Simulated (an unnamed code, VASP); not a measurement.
**Two plane-wave programs on CdO (Monteponite)**

The input INCAR:

```
AGGAC = 1.0 ; AGGAX = 1.0
ALDAC = 0.0 ; ALDAX = 1.0
ALGO = Normal ; EDIFF = 1E-6
EDIFFG = -0.02 ; ENCUT = 600
GGA = B5 ; IBRION = 2
ISIF = 3 ; ISMEAR = -1
LASPH = True ; LCHARG = False
LREAL = False ; LWAVE = False
NELM = 60 ; NSW = 40
PREC = Accurate ; SIGMA = 0.05
```

KPOINTS

```
k-points
0
Gamma
  10 10 10
```

The input POSCAR:

```
CdO
1.0
    0.0000000000      2.3495000000      2.3495000000
    2.3495000000      0.0000000000      2.3495000000
    2.3495000000      2.3495000000      0.0000000000
Cd O
1 1
Direct
    0.0000000000      0.0000000000      0.0000000000
    0.5000000000      0.5000000000      0.5000000000
```

File input.yaml:

```yaml
crystal:
  lattice:
    - [0.0, 2.3495, 2.3495]
    - [2.3495, 0.0, 2.3495]
    - [2.3495, 2.3495, 0.0]
  atoms:
    - { symbol: Cd, position: [0.0, 0.0, 0.0] }
    - { symbol: O, position: [0.5, 0.5, 0.5] }
hamiltonian:
  xc: blyp
  pseudopotentials: { kind: paw }
kpoints:
  mp_grid: { grid: [10, 10, 10] }
scf:
  occupations: { method: fermi_dirac, width: 0.05 }
output:
  forces: true
  stress: true
relax:
  f_tol: 0.01
  max_steps: 40
  cell: { stress_tol: 0.05 }
```

Alike in both runs: task relaxation of cell and atoms; functional BLYP; k mesh 10 × 10 × 10; occupations fermi-dirac, width 0.05 eV; no spin polarisation.

|  | VASP | unnamed code |
| --- | --- | --- |
| version | VASP 6.6.1 | unnamed code |
| potentials or method | VASP PAW PBE potentials, release 64 (Cd, O) | unnamed-code PAW |
| plane-wave cutoff (eV) | 600 | 420 |
| valence electrons in the cell | 18 | 26 |

The unnamed code gave:

```
relaxed volume (Å³/atom)                                     : 14.10
relaxed cell length with the largest relative difference (Å) : 3.417
energy change over the relaxation (meV/atom)                 : -39
```

Question: Which values does VASP return?

Answer: Relaxed volume (Å³/atom): 14.24; relaxed cell length with the largest relative difference (Å): 3.428; energy change over the relaxation (meV/atom): -48.

The two sets of potentials don't hold the same shells in valence.

Caveats: the PAW data sets were made with another functional, which shifts forces and pressure a little (VASP); the plane-wave basis is chosen anew once the cell has moved, so the energies of steps on either side of that aren't comparable (unnamed code); the pressure holds a Pulay correction of +0.6 GPa for the finite cutoff (unnamed code); the PAW data sets come from PBE, with cores solved anew for the run's functional, which leaves a small shift of forces and pressure (unnamed code). BLYP gives volumes clearly too large for solids. Zero-point motion and thermal expansion aren't in these numbers.

Run times:

|  | VASP | unnamed code |
| --- | --- | --- |
| wall time | not given | 4.3 s |
| run on | 1 core | 2 threads |
| processor | Intel Xeon Platinum 8175M (Skylake/Cascade Lake) | Arm Neoverse V1 |
| launch command | `mpirun -np 1 vasp_std > vasp.out` | `dft run input.yaml --threads 2 --pin off --max-ram 5632MiB --backend cpu --events-out ev --progress --plain --runs-dir out` |

Each run was timed once on a host shared with other jobs, which can slow it. The unnamed code's time covers its whole relaxation, of 7 steps. The unnamed code was a development build. These times show the scale of the cost.
